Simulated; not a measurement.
**⁷¹Ga nuclear quadrupole resonance in CsGaH₄**

Cell: a Materials Project structure (computed, not necessarily an observed phase).

Space group Pnma (No. 62); a = 10.1964, b = 6.1049, c = 8.1117 Å.

```csv
site,Wyckoff,site symmetry,x,y,z
Cs,4c,.m.,0.6846,0.2500,0.8357
Ga,4c,.m.,0.0600,0.2500,0.1963
H9,4c,.m.,0.9164,0.2500,0.1207
H13,4c,.m.,0.1713,0.2500,0.0582
H17,8d,1,0.9207,0.9619,0.6889
```

One atom of each set is listed.

Computed with an electronic-structure code: DFT, r2SCAN, plane waves and PAW, scalar-relativistic, 500 eV cutoff, Γ-centred 3×5×4 k-points, Fermi–Dirac smearing 0.02 eV.

⁷¹Ga: I = 3/2, Q = 107.0 mb (year-2017 value). Static lattice, zero field.

Q: At which frequencies do the ⁷¹Ga NQR lines lie?

A: For I = 3/2 there is one line, ν = (|C_Q|/2)(1 + η²/3)^½.

```tsv
site	atoms	V_zz (10²¹ V/m²)	C_Q (MHz)	η	line frequencies (MHz)
Ga	4	-1.92	-4.96	0.47	2.57
```

Q: And for ⁶⁹Ga (I = 3/2, Q = 171.0 mb) on Ga?

A: C_Q scales with Q to -7.93 MHz, with lines at 4.11 MHz.

The run behind this (24 atoms in its input) needed 2.5 min of wall time on one thread of Arm Neoverse V1. The command was `dft run input.yaml --threads 1 --pin off --max-ram 2560MiB --backend cpu --events-out ev --progress --plain --runs-dir out`. The host was shared, and the program was a development build.
